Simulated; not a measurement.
**Gd2Mo2C3**

The computed numbers are results of PBE+U (U_eff = 3 eV on Gd 4f), scalar-relativistic (collinear spin) in a plane-wave PAW code at 420 eV, 8×8×6 k-mesh, Gaussian smearing of 0.05 eV. The datasets are the program's generated set soft_2.

Space group C2/m (No. 12). a = 11.924 Å, b = 3.375 Å, c = 5.785 Å, α = 90.00°, β = 113.49°, γ = 90.00°
```
atom  site  symmetry       x       y       z
  Gd    4i         m  0.3914  0.0000  0.1798
  Mo    4i         m  0.1585  0.0000  0.3243
   C    4i         m  0.2496  0.0000  0.7296
   C    2a       2/m  0.0000  0.0000  0.0000
```

The chain of runs began from a measured cell (COD), expanded in volume.

Magnetic state: ferromagnetic, site spin moments Gd 6.92; Mo -0.05 μB.

The pressure at this geometry is -0.4 GPa.

Q: Which orbitals carry the states at the Fermi level, and how many states are there?

A: Within 0.1 eV of it: Mo 4d 48 %, Gd 5d 28 %, C 2p 16 % (shares among the projected shells). The density of states at the Fermi level is about 1.7 states/eV per cell, averaged over 0.3 eV.

Density of states (tetrahedra, averaged over 0.5 eV; states/eV per cell of 7 atoms; energy in eV from the Fermi level; projections on Löwdin-orthogonalised atomic orbitals, summed over sites):

| E | total | Gd 4f up | Gd 4f down | C 2p | Mo 4d down | Mo 4d up | Gd 5d up | Gd 5d down |
| --- | --- | --- | --- | --- | --- | --- | --- | --- |
| -5.60 | 28.0 | 27.3 | 0.0 | 0.3 | 0.0 | 0.2 | 0.1 | 0.0 |
| -5.10 | 1.5 | 0.1 | 0.0 | 0.6 | 0.2 | 0.2 | 0.1 | 0.1 |
| -4.60 | 5.5 | 0.2 | 0.0 | 2.2 | 1.0 | 0.9 | 0.2 | 0.2 |
| -4.10 | 3.6 | 0.1 | 0.0 | 1.5 | 0.7 | 0.7 | 0.2 | 0.1 |
| -3.60 | 7.6 | 0.1 | 0.0 | 3.3 | 1.6 | 1.5 | 0.3 | 0.3 |
| -3.10 | 5.6 | 0.0 | 0.0 | 2.7 | 0.9 | 1.0 | 0.4 | 0.3 |
| -2.60 | 4.9 | 0.0 | 0.0 | 2.5 | 0.7 | 0.7 | 0.4 | 0.3 |
| -2.10 | 5.7 | 0.0 | 0.0 | 2.9 | 0.7 | 0.7 | 0.5 | 0.4 |
| -1.60 | 2.9 | 0.0 | 0.0 | 1.1 | 0.4 | 0.5 | 0.4 | 0.2 |
| -1.10 | 4.0 | 0.0 | 0.0 | 0.6 | 1.0 | 0.9 | 0.6 | 0.5 |
| -0.60 | 5.2 | 0.0 | 0.1 | 0.6 | 1.5 | 1.3 | 0.7 | 0.6 |
| -0.10 | 2.1 | 0.0 | 0.0 | 0.3 | 0.6 | 0.4 | 0.3 | 0.3 |
| 0.40 | 3.7 | 0.0 | 0.1 | 0.6 | 1.0 | 0.9 | 0.5 | 0.4 |
| 0.90 | 3.5 | 0.0 | 0.1 | 0.6 | 0.7 | 0.9 | 0.5 | 0.4 |
| 1.40 | 3.0 | 0.0 | 0.2 | 0.4 | 0.7 | 0.7 | 0.4 | 0.4 |
| 1.90 | 4.0 | 0.0 | 0.5 | 0.5 | 0.8 | 0.9 | 0.5 | 0.4 |
| 2.40 | 10.1 | 0.0 | 7.0 | 0.5 | 0.8 | 0.6 | 0.4 | 0.6 |
| 2.90 | 21.0 | 0.0 | 17.5 | 0.6 | 0.7 | 0.8 | 0.7 | 0.4 |
| 3.40 | 5.3 | 0.0 | 1.0 | 1.0 | 0.8 | 1.0 | 0.9 | 0.4 |
| 3.90 | 5.4 | 0.0 | 0.5 | 1.1 | 0.7 | 0.7 | 1.2 | 0.6 |

Spin–orbit coupling, which matters for such heavy elements, is left out. Site moments are of spin, integrated over atomic spheres.

Of two timed runs behind this (inputs of 7 atoms), the shorter needed 27 s of wall time and the longer 2.6 min, on 4 threads of Arm Neoverse V1. Of these: PBE+U single point, 27 s. Launch command: `dft run input.yaml --threads 4 --pin off --max-ram 8192MiB --backend cpu --events-out ev --progress --plain --runs-dir out`. The hosts were shared, and the program was a development build.
